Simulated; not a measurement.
Runs of the program on BaCo2As2. The structure is tetragonal, space group I4/mmm (No. 139). Conventional cell: a = 4.002 Å, b = 4.002 Å, c = 12.391 Å, α = 90.00°, β = 90.00°, γ = 90.00°. Ba (site symmetry 4/mmm) is surrounded by 8 As at 3.43 Å and 8 Co at 3.69 Å. As (site symmetry 4mm) is surrounded by 4 Co at 2.31 Å. Around Co (site symmetry -4m2) lie 4 As at 2.31 Å. The cell is a database's computed one.

```tsv
task	level	cell	smearing	points for each segment of the path	gap on the mesh (eV)	pressure (GPa)	moment (μB)	relaxed volume (Å³/atom)	largest force (eV/Å)
relaxation of cell and atoms	PBE+D4	relaxed	fermi-dirac 0.05 eV	-	none	0.0	(b)	19.05	-
single point	PBE	as given	gaussian 0.013 eV	-	none	1.2	1.09	-	0.56
relaxation of cell and atoms	BLYP+D3(BJ)	relaxed	fermi-dirac 0.05 eV	-	none	0.0	0.78	19.10	-
relaxation of cell and atoms	BLYP+D4	relaxed	fermi-dirac 0.05 eV	-	-	0.0	0.89	19.68	-
band structure	RPBE	as given	fermi-dirac 0.05 eV	14	none	(a)	1.12	-	0.70
single point	PBE	as given	gaussian 0.014 eV	-	none	1.2	1.09	-	0.55
single point	PBE	as given	gaussian 0.015 eV	-	none	1.3	1.10	-	0.55
relaxation of cell and atoms	RPBE	relaxed	fermi-dirac 0.05 eV	-	-	0.0	1.09	20.50	-
band structure	revPBE	as given	fermi-dirac 0.05 eV	14	none	3.2	1.12	-	0.66
relaxation of cell and atoms	PBE+D3(BJ)	relaxed	fermi-dirac 0.05 eV	-	-	0.0	0.78	18.94	-
```

Alike in all rows: potentials or basis built-in PAW; spin collinear, ferromagnetic start; k mesh 9 × 9 × 9; cutoff (eV) 420.

Problem. Fill in the values left out.

Solution. (a) 3.9; (b) 0.79.

Caveats: the plane-wave basis is chosen anew once the cell has moved, so the energies of steps on either side of that aren't comparable (some runs); the PAW data sets come from PBE, with cores solved anew for the run's functional, which leaves a small shift of forces and pressure (some runs); pairwise dispersion overbinds metals, which lowers pressure and volume (some runs); spin-orbit coupling is left out, which moves the levels of the heavy elements (some runs).

A k mesh can miss the band edges, and the runs leave out spin-orbit coupling on As, Ba.

A gap of «none» marks a metal or a gap under the smearing width.

Cost: 10 timed runs behind this (inputs of 5 atoms) needed 11 s to 4.3 min of wall time each (median 65 s), on 2 threads of various AMD EPYC and Intel Xeon processors. Of these: PBE single point (3 runs), 11 to 33 s each; revPBE band structure, 64 s; BLYP+D4 cell relaxation, 66 s; BLYP+D3(BJ) cell relaxation, 90 s; PBE+D3(BJ) cell relaxation, 3.1 min; PBE+D4 cell relaxation, 4.3 min. Launch command: `dft run input.yaml --threads 2 --pin off --max-ram 5632MiB --backend cpu --events-out ev --progress --plain --runs-dir out`. This isn't a like-for-like benchmark. The hosts were shared, so the times are rough. The program was a development build.
